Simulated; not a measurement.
Crystal: CaHBr.

```
Br Ca H
1.0
     3.85800    0.00000    0.00000
     0.00000    3.85800    0.00000
     0.00000    0.00000    7.91100
Br Ca H
2 2 2
Direct
  0.50000 0.00000 0.33000
  0.00000 0.50000 0.67000
  0.50000 0.00000 0.86000
  0.00000 0.50000 0.14000
  0.50000 0.50000 0.00000
  0.00000 0.00000 0.00000
```

Base run:

| Item | Value |
| --- | --- |
| Program | unnamed code |
| Functional | PBE0 |
| Potentials or basis | built-in PAW |
| Cutoff | 420 eV (not typed: the program's choice for these potentials) |
| k mesh | 6 × 6 × 4 |
| Occupations | fermi-dirac, width 0.05 eV |
| Spin | no spin polarisation |

Its results: band gap on the k mesh 5.58 eV, indirect (least direct gap 6.01 eV); pressure 1.0 GPa; largest force 1.245 eV/Å.

Question: The run is repeated on the same cell with these changes: functional from PBE0 to HSE06. What comes out?

Answer: Band gap on the k mesh 4.86 eV, indirect (least direct gap 5.30 eV); pressure 1.0 GPa; largest force 1.241 eV/Å.

Caveats: the PAW data sets come from PBE, with cores solved anew for the run's functional, which leaves a small shift of forces and pressure; forces of over 1 eV/Å show positions far from the minimum, so gaps and moduli don't describe the material at rest; the thresholds are loose for stress.

Wall times with 6 atoms in the input: PBE0 band structure, 82 s; HSE06 band structure, 89 s. They ran on one NVIDIA H100 GPU, with 2 threads of AMD EPYC 7R13 (Zen 3). This isn't a like-for-like benchmark. The hosts were shared, so the times are rough. The program was a development build.
